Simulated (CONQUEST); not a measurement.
## BN under changes of volume

One of the cells (5.959 Å³/atom); the others are scaled copies at fixed shape and fractional positions:

```
CELL_PARAMETERS angstrom
2.56397 0.00000 0.00000
0.00000 2.56397 0.00000
0.00000 0.00000 3.62600
ATOMIC_POSITIONS crystal
N 0.00000 0.50000 0.75000
N 0.50000 0.00000 0.25000
B 0.00000 0.00000 0.00000
B 0.50000 0.50000 0.50000
```

The cell is a database's computed one.

* Program: CONQUEST 1.3
* Functional: PBEsol
* Potentials or basis: PseudoDojo NC PBEsol, DZP, grid of 32 × 32 × 40 points
* k mesh: 10 × 10 × 7
* Occupations: fermi-dirac, width 0.05 eV
* Spin: no spin polarisation

```csv
volume (Å³/atom),energy over the lowest point (meV/atom),pressure (GPa),gap on the mesh (eV)
5.602,18.83,22.1,4.43
5.721,5.99,12.6,4.40
5.840,0.00,3.9,4.38
5.959,0.11,-3.9,4.35
6.078,5.47,-10.4,4.33
6.198,?,?,?
6.317,30.63,-22.9,4.28
```

**Question.** What does the run at 6.198 Å³/atom give?

**Answer.** Energy over the lowest point 15.68 meV/atom; pressure -17.1 GPa; gap on the mesh 4.30 eV.

Worked out: A Birch-Murnaghan fit of order 3 (a polynomial in V^(-2/3)) to the other rows has its minimum at 5.90 Å³/atom with B0 = V·E''(V) = 383 GPa and B' = 4.5. It gives 15.94 meV/atom at 6.198 Å³/atom, against the run's 15.68, and -dE/dV = -17.0 GPa, against -17.1. A straight line through the other rows of the gap, of slope -1.23 eV per unit of ln V, gives 4.30 eV, against the run's 4.30.

Energies are extrapolated to zero smearing.

Caveats: an odd mesh through Γ misses points on the zone boundary, where band edges often lie; the basis of atomic orbitals isn't converged, which shifts pressures, moduli and gaps; the run breaks the cell's symmetry a little.

Timing: 7 timed runs behind this (PBEsol equation of state) needed 2.7 to 3.5 min of wall time each (median 2.9 min), on one thread of Intel Xeon Platinum 8488C (Sapphire Rapids). Launch command: `OMP_NUM_THREADS=1 Conquest`. The hosts were shared with other jobs, which can slow a run.
